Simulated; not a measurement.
**LaRhC2: properties at the relaxed cell**

An exercise on one series of results from a longer session: the logs are not shown, and one member is left open.

Method: DFT PBE, scalar-relativistic, plane waves, PAW.

### The starting structure

It takes space group P4_1 (No. 76, tetragonal). Conventional cell: a = 3.987 Å, b = 3.987 Å, c = 15.362 Å, α = 90.00°, β = 90.00°, γ = 90.00°. La (site symmetry 1) is surrounded by 8 C at 2.84 to 2.94 Å and 6 Rh at 3.14 to 3.21 Å. Around Rh (site symmetry 1) lie 4 C at 2.07 to 2.16 Å. C (site symmetry 1) is surrounded by 1 C at 1.36 Å.

Structure file:

```
CELL_PARAMETERS angstrom
3.98705 0.00000 0.00000
0.00000 3.98705 0.00000
0.00000 0.00000 15.36187
ATOMIC_POSITIONS crystal
La 0.85145 0.85136 0.37569
La 0.14864 0.85145 0.62569
La 0.85136 0.14855 0.12569
La 0.14855 0.14864 0.87569
Rh 0.65924 0.64709 0.96968
Rh 0.35291 0.65924 0.21968
Rh 0.64709 0.34076 0.71968
Rh 0.34076 0.35291 0.46968
C 0.64814 0.33347 0.58504
C 0.66653 0.64814 0.83504
C 0.33347 0.35186 0.33504
C 0.35186 0.66653 0.08504
C 0.84543 0.34607 0.51328
C 0.65393 0.84543 0.76328
C 0.34607 0.15457 0.26328
C 0.15457 0.65393 0.01328
```

It goes back to an entry of the Materials Project.

This cell was relaxed beforehand with the same method: volume 15.26 Å³/atom, gap on the mesh none (metal).

Set-up of the first run:

The input, input.yaml:

```yaml
crystal:
  lattice:
    - [3.9870481184, 0.0, 0.0]
    - [0.0, 3.9870481184, 0.0]
    - [0.0, 0.0, 15.3618689007]
  atoms:
    - { symbol: La, position: [0.8514523562, 0.8513636061, 0.37569202] }
    - { symbol: La, position: [0.1486363939, 0.8514523562, 0.62569202] }
    - { symbol: La, position: [0.8513636061, 0.1485476438, 0.12569202] }
    - { symbol: La, position: [0.1485476438, 0.1486363939, 0.87569202] }
    - { symbol: Rh, position: [0.6592359088, 0.6470926077, 0.9696844821] }
    - { symbol: Rh, position: [0.3529073923, 0.6592359088, 0.2196844821] }
    - { symbol: Rh, position: [0.6470926077, 0.3407640912, 0.7196844821] }
    - { symbol: Rh, position: [0.3407640912, 0.3529073923, 0.4696844821] }
    - { symbol: C, position: [0.6481397361, 0.3334664512, 0.5850434187] }
    - { symbol: C, position: [0.6665335488, 0.6481397361, 0.8350434187] }
    - { symbol: C, position: [0.3334664512, 0.3518602639, 0.3350434187] }
    - { symbol: C, position: [0.3518602639, 0.6665335488, 0.0850434187] }
    - { symbol: C, position: [0.8454265646, 0.3460697201, 0.5132800792] }
    - { symbol: C, position: [0.6539302799, 0.8454265646, 0.7632800792] }
    - { symbol: C, position: [0.3460697201, 0.1545734354, 0.2632800792] }
    - { symbol: C, position: [0.1545734354, 0.6539302799, 0.0132800792] }
basis:
  ecutwfc: 420
kpoints:
  mp_grid: { grid: [10, 10, 4] }
hamiltonian:
  xc: pbesol
scf:
  occupations: { method: gaussian, width: 0.1 }
output:
  forces: true
  stress: true
  eigenvalues: true
relax:
  adjacent_minimum: "off"
  f_tol: 0.005
  max_steps: 50
  cell: { stress_tol: 0.05 }
```

Command:

```
dft run input.yaml --threads 8 --pin off --max-ram 22528MiB --backend cpu --events-out ev --progress --plain --runs-dir out
```

Steps of the session up to this table: The cell under PBEsol; Relaxing with PBE+D3(BJ); Relaxing with LDA.

One of the session's tables, all rows but one given; the rest of the session is left out.

It belongs to the step «One structure, several functionals». 

| functional | a (Å) | b (Å) | c (Å) | volume (Å³/atom) |
| --- | --- | --- | --- | --- |
| PBE | 3.987 | 3.987 | 15.362 | 15.26 |
| PBEsol | ? | ? | ? | ? |
| PBE+D3(BJ) | 3.949 | 3.949 | 15.277 | 14.89 |
| LDA | 3.910 | 3.910 | 15.101 | 14.43 |

Q: Estimate the row for PBEsol from the others.

The run gave: a (Å): 3.937; b (Å): 3.937; c (Å): 15.202; volume (Å³/atom): 14.73. In the column «a (Å)» it lies between LDA (3.910) and PBE+D3(BJ) (3.949).

Wall time of the runs with 16 atoms in the input, where recorded: PBE cell relaxation, 3.5 min; PBEsol cell relaxation, 4.3 min; PBE+D3(BJ) cell relaxation, 4.4 min; LDA cell relaxation, 4.5 min. They ran on 8 threads of Intel Xeon Platinum 8488C (Sapphire Rapids). This isn't a like-for-like benchmark. The hosts were shared, so the times are rough. The program was a development build.
